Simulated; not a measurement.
**TaN: the effect of functional**

The system is TaN.

```xyz
2
Lattice="2.9767 0.0000 0.0000 -1.4883 2.5779 0.0000 0.0000 0.0000 2.9209" Properties=species:S:1:pos:R:3 pbc="T T T"
Ta    0.0000    0.0000    1.4605
N     1.4883    0.8593    0.0000
```

The cell isn't the ideal one: volume scaled by 1.04.

Alike in all runs:

| Property | Result |
| --- | --- |
| Program | unnamed code |
| Task | single point |
| Potentials or basis | all-electron LAPW, scalar-relativistic |
| Basis error allowed | 0.001 eV/atom |
| k mesh | 10 × 10 × 9 |
| Occupations | fermi-dirac, width 0.05 eV |
| Spin | no spin polarisation |

```csv
functional,cutoff,pressure (GPa)
LDA,339 eV (chosen from the basis error),?
PBEsol,339 eV (chosen from the basis error),-17.0
r2SCAN,340 eV (chosen from the basis error),-13.0
```

Task: What does the run with functional LDA give?

Result: Pressure -23.3 GPa.

Wall times with 2 atoms in the input: LDA single point, 23 s; PBEsol single point, 28 s; r2SCAN single point, 36 s. They ran on one thread of AMD EPYC 7R13 (Zen 3). This isn't a like-for-like benchmark. The hosts were shared, so the times are rough. The program was a development build.
